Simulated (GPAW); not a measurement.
# CsCdF3 (Pm-3m) in GPAW: notebook, part 2 of 2

GPAW 26.7.0. Earlier steps stand in the parts before.

## Step 4: Band structure, LDA

run.py

```python
from ase.dft.bandgap import bandgap
from ase.io import read, write
from ase.units import GPa
from gpaw import GPAW, PW, setup_paths

setup_paths.insert(0, '.')

atoms = read('POSCAR')

calc = GPAW(mode=PW(800),
            xc='LDA',
            kpts={'size': (5, 5, 5), 'gamma': True},
            occupations={'name': 'fermi-dirac', 'width': 0.05},
            nbands=36,
            convergence={'density': 1e-05, 'energy': 1e-05},
            maxiter=150,
            txt='gpaw.txt')
atoms.calc = calc
energy = atoms.get_potential_energy()
forces = atoms.get_forces()
stress = atoms.get_stress()
calc.write('gs.gpw')
write('result.traj', atoms)
print(f'Energy: {energy:.6f} eV')
print('Forces (eV/A):')
print(forces.round(4))
print('Stress (GPa):', (stress / GPa).round(3))
print('Fermi level:', round(calc.get_fermi_level(), 4), 'eV')
print(f'Gap: {bandgap(calc)[0]:.4f} eV, direct: {bandgap(calc, direct=True)[0]:.4f} eV')

path = atoms.cell.bandpath('GXMGRX,MR', npoints=80, eps=1e-4)
bs_calc = calc.fixed_density(kpts=path, symmetry='off', nbands=56,
                             convergence={'bands': 'CBM+6.0', 'eigenstates': 1e-6}, txt='bands.txt')
bs = bs_calc.band_structure()
bs.write('bs.json')
print(f'Gap on the path: {bandgap(bs_calc)[0]:.4f} eV')
```

POSCAR

```
CsCdF3
1.0
    4.4868106800      0.0000000000      0.0000000000
    0.0000000000      4.4868106800      0.0000000000
    0.0000000000      0.0000000000      4.4868106800
Cs Cd F
1 1 3
Direct
    0.0000000000      0.0000000000      0.0000000000
    0.5000000000      0.5000000000      0.5000000000
    0.5000000000      0.5000000000      0.0000000000
    0.5000000000      0.0000000000      0.5000000000
    0.0000000000      0.5000000000      0.5000000000
```

Potentials or basis: PAW data sets generated in the run's folder for this functional, pw.

Run with:

```sh
$ gpaw-setup -f LDA Cd Cs F
$ OMP_NUM_THREADS=1 python run.py
```

gpaw.txt:

```text
__  _  _
 | _ |_)|_||  |
 |__||  | ||/\| - 26.7.0

Input parameters:
  mode=PW(ecut=800.0),
  convergence={'density': 1e-05, 'energy': 1e-05},
  kpts=MonkhorstPack(size=(5, 5, 5), gamma=True),
  maxiter=150,
  nbands=36,
  occupations=Occupations(name='fermi-dirac', width=0.05),
  xc=XC(name='LDA')

Diagonalizing LCAO Hamiltonian
Converting LCAO to pw mode
    .----------.
   /|          |
  / |          |
 *  |          |
 |  |          |
 |F |   Cd     |
 |  .-F--------.
 | /          /
 |/     F    /
 Cs---------*

Atoms  # Å, Bohr magnetons
|   | symbol |        x |        y |        z |    initial magnetic moments |
|---|--------|----------|----------|----------|-----------------------------|
| 0 |     Cs | 0.000000 | 0.000000 | 0.000000 | ( 0.0000,  0.0000,  0.0000) |
| 1 |     Cd | 2.243405 | 2.243405 | 2.243405 | ( 0.0000,  0.0000,  0.0000) |
| 2 |      F | 2.243405 | 2.243405 | 0.000000 | ( 0.0000,  0.0000,  0.0000) |
| 3 |      F | 2.243405 | 0.000000 | 2.243405 | ( 0.0000,  0.0000,  0.0000) |
| 4 |      F | 0.000000 | 2.243405 | 2.243405 | ( 0.0000,  0.0000,  0.0000) |

Unit cell  # Å
| periodic |        x |        y |        z |  lengths |    angles |
|----------|----------|----------|----------|----------|-----------|
|      yes | 4.486811 | 0.000000 | 0.000000 | 4.486811 | 90.000000 |
|      yes | 0.000000 | 4.486811 | 0.000000 | 4.486811 | 90.000000 |
|      yes | 0.000000 | 0.000000 | 4.486811 | 4.486811 | 90.000000 |

Number of symmetries: 48
Symmetry operations  # r_c * U_cc + t_c -> r_c
|    | kind |            matrix            |
[... 205 lines left out ...]
|---------|-|-------------|-------|-------|
|iter:   1| |  -23.868081 | -0.24 |       |
|iter:   2| |  -23.427079 | -1.94 | -1.14 |
|iter:   3| |  -22.071619 | -0.81 | -1.19 |
|iter:   4| |  -22.007528 | -3.02 | -1.58 |
|iter:   5| |  -21.990187 | -3.24 | -1.87 |
|iter:   6| |  -21.990196 | -5.01 | -2.89 |
|iter:   7| |  -21.990211c| -6.19 | -3.26 |
|iter:   8| |  -21.990211c| -7.50c| -4.17 |
|iter:   9| |  -21.990211c| -8.09c| -5.00c|

Converged in 9 steps
Energy contributions relative to reference atoms: (reference = -371767.108290)

Energy contributions:
  Kinetic:          34.401301
  Coulomb:         -31.326389
  Zero:              0.090438
  External:          0.000000
  Xc:              -25.155561
  Entropy:          -0.000000
  Spinorbit:         0.000000
  ----------------------------
  Free energy:     -21.990211
  Extrapolated:    -21.990211

dipole moment: (-38.648050, -38.648050, -38.648050)  # |e|*Ang

Fermi level: 3.337
Eigenvalues  # (at kpt = [0.000, 0.000, 0.000])
| band index |      eig [eV] | occ [0-2] |
|------------|---------------|-----------|
|          0 |       -18.282 |     2.000 |
|        ... |               |           |
|         13 |        -0.821 |     2.000 |
|         14 |        -0.821 |     2.000 |
|         15 |         0.466 |     2.000 |
|         16 |         0.466 |     2.000 |
|         17 |         0.466 |     2.000 |
|         18 |         0.824 |     2.000 |
[... 8 lines left out ...]
|         27 |        12.178 |     0.000 |
|         28 |        14.112 |     0.000 |
|        ... |               |           |
|         35 |        20.590 |     0.000 |

Gap: 3.212 eV
Transition (v -> c):
  (s=0, k=7, n=20, [0.40, 0.40, 0.00]) -> (s=0, k=0, n=21, [0.00, 0.00, 0.00])
Direct/indirect transitions are different
Direct gap: 4.161 eV
Transition at: (s=0, k=0, n=20, [0.00, 0.00, 0.00])

Forces  # eV/Ang
|       x |       y |       z |
|---------|---------|---------|
| 0.00000 | 0.00000 | 0.00000 |  # Cs   0
| 0.00000 | 0.00000 | 0.00000 |  # Cd   1
| 0.00000 | 0.00000 | 0.00000 |  # F    2
| 0.00000 | 0.00000 | 0.00000 |  # F    3
| 0.00000 | 0.00000 | 0.00000 |  # F    4

Stress tensor  # eV/Ang^3
|        x |        y |        z |
|----------|----------|----------|
| 0.035490 | 0.000000 | 0.000000 |
| 0.000000 | 0.035490 | 0.000000 |
| 0.000000 | 0.000000 | 0.035490 |

# Writing to gs.gpw (mode='')
```

bands.txt:

```text
Diagonalizing LCAO Hamiltonian
Converting LCAO to pw mode
convergence criteria:
- Maximum integral of absolute [eigenst]ate change: 1e-06 eV^2 / valence electron
maximum number of iterations: 150

SCF iterations
|iter     | |      energy | eigst |  dens |
|---------|-|-------------|-------|-------|
|iter:   1| |             | +0.80 |       |
[... 86 lines left out ...]
         [0.5       , 0.5       , 0.18181818],
         [0.5       , 0.5       , 0.22727273],
         [0.5       , 0.5       , 0.27272727],
         [0.5       , 0.5       , 0.31818182],
         [0.5       , 0.5       , 0.36363636],
         [0.5       , 0.5       , 0.40909091],
         [0.5       , 0.5       , 0.45454545],
         [0.5       , 0.5       , 0.5       ]])),
  maxiter=150,
  nbands=56,
  occupations=Occupations(name='fermi-dirac', width=0.05),
  symmetry=Symmetry(point_group=False, time_reversal=False),
  xc=XC(name='LDA')
```

Hardware: 1 thread of Arm Neoverse V2, shared host.

Results:

```yaml
Free_energy: -21.9902 eV
Pressure: -5.7 GPa
Band_gap_on_the_k_mesh: 3.21 eV, indirect (least direct gap 4.16 eV)
Band_gap_along_the_path: 3.00 eV, indirect (least direct gap 4.16 eV)
```

Levels at the corners of the path, in eV from the valence-band top:
| point | band 18 | band 19 | band 20 | band 21 | band 22 | band 23 | band 24 | band 25 |
| --- | --- | --- | --- | --- | --- | --- | --- | --- |
| Γ | -1.52 | -1.16 | -1.16 | -1.16 | 3.00 | 7.32 | 7.32 | 9.46 |
| X | -1.54 | -1.54 | -1.18 | -1.18 | 5.48 | 7.26 | 8.18 | 9.56 |
| M | -1.30 | -1.30 | -1.12 | 0.00 | 6.24 | 8.83 | 9.35 | 9.35 |
| Γ | -1.52 | -1.16 | -1.16 | -1.16 | 3.00 | 7.32 | 7.32 | 9.46 |
| R | -1.04 | -1.04 | 0.00 | 0.00 | 6.94 | 6.94 | 6.94 | 8.07 |
| X | -1.54 | -1.54 | -1.18 | -1.18 | 5.48 | 7.26 | 8.18 | 9.56 |
| M | -1.30 | -1.30 | -1.12 | 0.00 | 6.24 | 8.83 | 9.35 | 9.35 |
| R | -1.04 | -1.04 | 0.00 | 0.00 | 6.94 | 6.94 | 6.94 | 8.07 |

Caveat: spin-orbit coupling is left out, which moves the levels of the heavy elements; the mesh misses the band edges, which the band path finds closer together. A hybrid or GW would open this gap; LDA tends to underestimate it.

## Step 5: Single point, TB-mBJ

run.py

```python
from ase.dft.bandgap import bandgap
from ase.io import write
from ase.spacegroup import crystal
from gpaw import GPAW, PW

# Cs 1a
# Cd 1b
# F 3c
atoms = crystal(['Cs', 'Cd', 'F'],
                basis=[[0.0, 0.0, 0.0],
                       [0.5, 0.5, 0.5],
                       [0.5, 0.5, 0.0]],
                spacegroup=221, setting=1,  # Pm-3m
                cellpar=[4.48681068, 4.48681068, 4.48681068, 90.0, 90.0, 90.0],
                primitive_cell=True)

calc = GPAW(mode=PW(800),
            xc='TB09',
            kpts={'size': (5, 5, 5), 'gamma': True},
            occupations={'name': 'fermi-dirac', 'width': 0.05},
            nbands=36,
            convergence={'density': 1e-05, 'energy': 1e-05},
            eigensolver='cg',
            maxiter=150,
            txt='gpaw.txt')
atoms.calc = calc
energy = atoms.get_potential_energy()
calc.write('gs.gpw')
write('result.traj', atoms)
print('Fermi level:', round(calc.get_fermi_level(), 4), 'eV')
print(f'Gap: {bandgap(calc)[0]:.4f} eV, direct: {bandgap(calc, direct=True)[0]:.4f} eV')
```

Potentials or basis: GPAW PAW data sets for LDA (gpaw-data 1.2.1), pw.

Run with:

```sh
$ OMP_NUM_THREADS=1 python run.py
```

It converged, with:

| Item | Value |
| --- | --- |
| Band gap on the k mesh | 6.41 eV, indirect (least direct gap 7.46 eV) |

Levels at points of the mesh, in eV from the valence-band top:
```tsv
k point	band 19	band 20	band 21	band 22	band 23	band 24
(0.00, 0.00, 0.00)	-1.05	-1.05	-1.05	6.41	9.16	9.16
```

Caveat: a model potential gives levels but no total energy; the PAW data sets were made with another functional, which shifts forces and pressure a little; spin-orbit coupling is left out, which moves the levels of the heavy elements; an odd mesh through Γ misses points on the zone boundary, where band edges often lie.

## Step 6: Band structure, RPBE, spin-orbit coupling, no magnetisation

run.py

```python
import numpy as np
from ase.dft.bandgap import bandgap
from ase.io import read, write
from ase.units import GPa
from gpaw import GPAW, PW
from gpaw.spinorbit import soc_eigenstates

atoms = read('CsCdF3.xyz')

calc = GPAW(mode=PW(800),
            xc='RPBE',
            kpts={'size': (5, 5, 5), 'gamma': True},
            occupations={'name': 'fermi-dirac', 'width': 0.05},
            nbands=36,
            convergence={'density': 1e-05, 'energy': 1e-05},
            maxiter=150,
            txt='gpaw.txt')
atoms.calc = calc
energy = atoms.get_potential_energy()
forces = atoms.get_forces()
stress = atoms.get_stress()
calc.write('gs.gpw')
write('result.traj', atoms)
print(f'Energy: {energy:.6f} eV')
print('Forces (eV/A):')
print(forces.round(4))
print('Stress (GPa):', (stress / GPa).round(3))
print('Fermi level:', round(calc.get_fermi_level(), 4), 'eV')
print(f'Gap: {bandgap(calc)[0]:.4f} eV, direct: {bandgap(calc, direct=True)[0]:.4f} eV')

path = atoms.cell.bandpath('GXMGRX,MR', npoints=60, eps=1e-4)
bs_calc = calc.fixed_density(kpts=path, symmetry='off', nbands=56,
                             convergence={'bands': 'CBM+6.0', 'eigenstates': 1e-6}, txt='bands.txt')
bs = bs_calc.band_structure()
bs.write('bs.json')
print(f'Gap on the path: {bandgap(bs_calc)[0]:.4f} eV')

soc = soc_eigenstates(bs_calc, theta=90, phi=0)
np.savetxt('soc_bands.dat', soc.eigenvalues(), fmt='%.4f')
mesh = soc_eigenstates('gs.gpw', theta=90, phi=0)
np.savetxt('soc_mesh.dat', mesh.eigenvalues(), fmt='%.4f')
print('Fermi level with spin-orbit coupling:', round(mesh.fermi_level, 4), 'eV')
```

CsCdF3.xyz

```xyz
5
Lattice="4.4868106800 0.0000000000 0.0000000000 0.0000000000 4.4868106800 0.0000000000 0.0000000000 0.0000000000 4.4868106800" Properties=species:S:1:pos:R:3 pbc="T T T"
Cs     0.0000000000      0.0000000000      0.0000000000
Cd     2.2434053400      2.2434053400      2.2434053400
F      2.2434053400      2.2434053400      0.0000000000
F      2.2434053400      0.0000000000      2.2434053400
F      0.0000000000      2.2434053400      2.2434053400
```

Potentials or basis: the program's PAW data sets (release 1.2.1) made for this functional, pw.

Run with:

```sh
$ OMP_NUM_THREADS=1 python run.py
```

gpaw.txt:

```text
__  _  _
 | _ |_)|_||  |
 |__||  | ||/\| - 26.7.0

Input parameters:
  mode=PW(ecut=800.0),
  convergence={'density': 1e-05, 'energy': 1e-05},
  kpts=MonkhorstPack(size=(5, 5, 5), gamma=True),
  maxiter=150,
  nbands=36,
  occupations=Occupations(name='fermi-dirac', width=0.05),
  xc=XC(name='RPBE')

Diagonalizing LCAO Hamiltonian
Converting LCAO to pw mode
    .----------.
   /|          |
  / |          |
 *  |          |
 |  |          |
 |F |   Cd     |
 |  .-F--------.
 | /          /
 |/     F    /
 Cs---------*

Atoms  # Å, Bohr magnetons
|   | symbol |        x |        y |        z |    initial magnetic moments |
|---|--------|----------|----------|----------|-----------------------------|
| 0 |     Cs | 0.000000 | 0.000000 | 0.000000 | ( 0.0000,  0.0000,  0.0000) |
| 1 |     Cd | 2.243405 | 2.243405 | 2.243405 | ( 0.0000,  0.0000,  0.0000) |
[... 236 lines left out ...]
  Coulomb:         -49.108301
  Zero:              0.176678
  External:          0.000000
  Xc:              -24.395057
  Entropy:          -0.000000
  Spinorbit:         0.000000
  ----------------------------
  Free energy:     -17.927843
  Extrapolated:    -17.927843

dipole moment: (-38.635052, -38.635052, -38.635052)  # |e|*Ang

Fermi level: 3.902
Eigenvalues  # (at kpt = [0.000, 0.000, 0.000])
| band index |      eig [eV] | occ [0-2] |
|------------|---------------|-----------|
|          0 |       -18.101 |     2.000 |
|        ... |               |           |
|         13 |        -0.110 |     2.000 |
|         14 |        -0.110 |     2.000 |
|         15 |         1.128 |     2.000 |
|         16 |         1.128 |     2.000 |
|         17 |         1.128 |     2.000 |
|         18 |         1.443 |     2.000 |
[... 8 lines left out ...]
|         27 |        12.940 |     0.000 |
|         28 |        15.297 |     0.000 |
|        ... |               |           |
|         35 |        21.681 |     0.000 |

Gap: 3.712 eV
Transition (v -> c):
  (s=0, k=7, n=20, [0.40, 0.40, 0.00]) -> (s=0, k=0, n=21, [0.00, 0.00, 0.00])
Direct/indirect transitions are different
Direct gap: 4.665 eV
Transition at: (s=0, k=0, n=20, [0.00, 0.00, 0.00])

Forces  # eV/Ang
|        x |        y |       z |
|----------|----------|---------|
|  0.00000 |  0.00000 | 0.00000 |  # Cs   0
|  0.00000 |  0.00000 | 0.00000 |  # Cd   1
| -0.00000 |  0.00000 | 0.00000 |  # F    2
| -0.00000 | -0.00000 | 0.00000 |  # F    3
| -0.00000 | -0.00000 | 0.00000 |  # F    4

Stress tensor  # eV/Ang^3
|         x |         y |         z |
|-----------|-----------|-----------|
| -0.031277 |  0.000000 |  0.000000 |
|  0.000000 | -0.031277 |  0.000000 |
|  0.000000 |  0.000000 | -0.031277 |

# Writing to gs.gpw (mode='')
```

Hardware: 1 thread of Arm Neoverse V2, shared host.

Results:

```
Free energy             : -17.9278 eV
Pressure                : 5.0 GPa
Band gap on the k mesh  : 3.70 eV, indirect (least direct gap 4.58 eV)
Band gap along the path : 3.50 eV, indirect (least direct gap 4.58 eV)
```

Levels at the corners of the path, in eV from the valence-band top:
```tsv
point	band 38	band 39	band 40	band 41	band 42	band 43	band 44	band 45	band 46	band 47
Γ	-1.29	-1.08	-1.08	-1.08	-1.08	3.50	3.50	7.70	7.70	7.70
X	-1.48	-1.22	-1.22	-1.11	-1.11	5.86	5.86	7.75	7.75	8.50
M	-1.25	-1.11	-1.11	0.00	0.00	6.60	6.60	9.16	9.16	9.83
Γ	-1.29	-1.08	-1.08	-1.08	-1.08	3.50	3.50	7.70	7.70	7.70
R	-0.99	0.00	0.00	0.00	0.00	7.25	7.25	7.39	7.39	7.39
X	-1.48	-1.22	-1.22	-1.11	-1.11	5.86	5.86	7.75	7.75	8.50
M	-1.25	-1.11	-1.11	0.00	0.00	6.60	6.60	9.16	9.16	9.83
R	-0.99	0.00	0.00	0.00	0.00	7.25	7.25	7.39	7.39	7.39
```

Caveat: spin-orbit coupling was added after a scalar SCF, so levels and gaps hold it while energy, forces, pressure and moments don't; this program's spin-orbit splittings come out too wide for heavy elements; the mesh misses the band edges, which the band path finds closer together. Expect the measured gap to be larger: semilocal functionals such as RPBE lack the derivative discontinuity.

## Step 7: Summary

| task | level | potentials or basis | spin | band path | band points | spin axis theta (degrees) | spin axis phi (degrees) | soc after scf | gap on the mesh (eV) | pressure (GPa) |
| --- | --- | --- | --- | --- | --- | --- | --- | --- | --- | --- |
| band structure | PBE | PAW data sets generated in the run's folder for this functional, pw | off | GXMGRX,MR | 80 | - | - | - | 3.52 | 1.5 |
| equation of state | C09-vdW | GPAW PAW data sets (gpaw-data 1.2.1), pw | off | - | - | - | - | - | - | - |
| band structure | LDA | PAW data sets generated in the run's folder for this functional, pw | off | GXMGRX,MR | 80 | - | - | - | 3.21 | -5.7 |
| single point | TB-mBJ | GPAW PAW data sets for LDA (gpaw-data 1.2.1), pw | off | - | - | - | - | - | 6.41 | - |
| band structure | RPBE | the program's PAW data sets (release 1.2.1) made for this functional, pw | SOC, no magnetisation | GXMGRX,MR | 60 | 90 | 0 | second variation | 3.70 | 5.0 |

Alike in all rows: cell as given; k mesh 5 × 5 × 5; cutoff (eV) 800; smearing fermi-dirac 0.05 eV.

Caveats: spin-orbit coupling is left out, which moves the levels of the heavy elements (some runs); the mesh misses the band edges, which the band path finds closer together (some runs); the PAW data sets were made with another functional, which shifts forces and pressure a little (some runs); a model potential gives levels but no total energy (some runs); an odd mesh through Γ misses points on the zone boundary, where band edges often lie (some runs); spin-orbit coupling was added after a scalar SCF, so levels and gaps hold it while energy, forces, pressure and moments don't (some runs); this program's spin-orbit splittings come out too wide for heavy elements (some runs).

Total energies depend on the potentials used, so only differences within one code and one set of settings carry meaning.
